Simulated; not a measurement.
Space group Pm-3m (No. 221). a = 3.969 Å, b = 3.969 Å, c = 3.969 Å, α = 90.00°, β = 90.00°, γ = 90.00°
| atom | site | symmetry | x | y | z |
| --- | --- | --- | --- | --- | --- |
| Ag | 1a | m-3m | 0.0000 | 0.0000 | 0.0000 |
| Pt | 3c | 4/mm.m | 0.0000 | 0.5000 | 0.5000 |

Equation of state of this AgPt3 structure (not necessarily the ground state), with shape and atoms relaxed at each volume where symmetry leaves them free. It has no gap at any of these volumes. These are results of DFT r2SCAN, scalar-relativistic, plane waves, PAW, not measurements.

Cutoff 500 eV; k points 10×10×10 on the computed 4-atom cell (Γ-centred); Gaussian smearing, width 0.10 eV; no spin polarisation.

```json
{"V (Å³/atom)": "13.752", "E − E(largest V) (meV/atom)": "116.07", "P (GPa)": "40.10"}
{"V (Å³/atom)": "14.221", "E − E(largest V) (meV/atom)": "18.58", "P (GPa)": "27.00"}
{"V (Å³/atom)": "14.690", "E − E(largest V) (meV/atom)": "-44.07", "P (GPa)": "16.20"}
{"V (Å³/atom)": "15.159", "E − E(largest V) (meV/atom)": "-77.97", "P (GPa)": "7.31"}
{"V (Å³/atom)": "15.628", "E − E(largest V) (meV/atom)": "-88.23", "P (GPa)": "0.00"}
{"V (Å³/atom)": "16.096", "E − E(largest V) (meV/atom)": "-79.00", "P (GPa)": "-6.03"}
{"V (Å³/atom)": "16.565", "E − E(largest V) (meV/atom)": "-53.71", "P (GPa)": "-10.98"}
{"V (Å³/atom)": "17.190", "E − E(largest V) (meV/atom)": "0.00", "P (GPa)": "-16.19"}
```

Task: Fit a third-order Birch–Murnaghan equation to E(V).

Result: V0 = 15.62 Å³/atom, B0 = 221 GPa, B0' = 5.5.

Spin-orbit coupling is left out, which matters for the bands of heavy elements.

Wall-clock times with 4 atoms in the input, where recorded: r2SCAN single point (7 runs), 18 to 24 s each; r2SCAN cell relaxation, 82 s. They ran on one thread of Arm Neoverse V1. Launch command: `dft run input.yaml --threads 1 --pin off --max-ram 2560MiB --backend cpu --events-out ev --progress --plain --runs-dir out`. This isn't a like-for-like benchmark. The hosts were shared, and the program was a development build.
